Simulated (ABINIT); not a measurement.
Runs of ABINIT 10.8.3 (patched build) on CaF2. The structure is tetragonal, space group P4/mmm (No. 123). The conventional cell has a = 3.750 Å, b = 3.750 Å, c = 3.023 Å, α = 90.00°, β = 90.00°, γ = 90.00°. Ca (site symmetry 4/mmm) is surrounded by 8 F at 2.41 Å. Around F (site symmetry mmm) lie 4 Ca at 2.41 Å and 4 F at 2.65 Å. The cell comes from a database or a generator and needn't be the stable form of this composition.

| task | level | potentials or basis | cell | cutoff (eV) | fine-grid cutoff | gap on the mesh (eV) | pressure (GPa) |
| --- | --- | --- | --- | --- | --- | --- | --- |
| band structure | LDA | JTH PAW LDA v2.0 | as given | 626 | 1224.51 eV | 4.96 | -8.3 |
| band structure | PBEsol | JTH PAW PBE v2.0 | as given | 626 | 1224.51 eV | 5.10 | -4.0 |
| single point | PBE | JTH PAW PBE v2.0 | atoms moved at random, drawn with an rms of 0.05 Å | 626 | 1224.51 eV | 5.21 | -0.4 |
| band structure | r2SCAN | JTH PAW PBE v2.0 | as given | 762 | 1360.57 eV | (b) | (a) |
| single point | PBE | JTH PAW PBE v2.0 | as given | 626 | 1224.51 eV | 5.21 | -0.4 |

Alike in all rows: no spin polarisation; k mesh 7 × 7 × 9; smearing fermi-dirac 0.05 eV.

**Question.** Fill in the values left out.

**Answer.** (a) -4.2; (b) 5.87.

Caveats: the PAW data sets were made with another functional, which shifts forces and pressure a little (some runs); an odd mesh through Γ misses points on the zone boundary, where band edges often lie (some runs).

Wall times with 3 atoms in the input: LDA band structure, 40 s; PBEsol band structure, 50 s; PBE single point (2 runs), 40 s to 2.2 min each; r2SCAN band structure, 3.2 min. They ran on one thread of Intel Xeon Platinum 8488C (Sapphire Rapids). Launch command: `abinit run.abi > log 2>&1`. The times give a sense of scale, and aren't a controlled comparison. The hosts were shared with other jobs, which can slow a run.
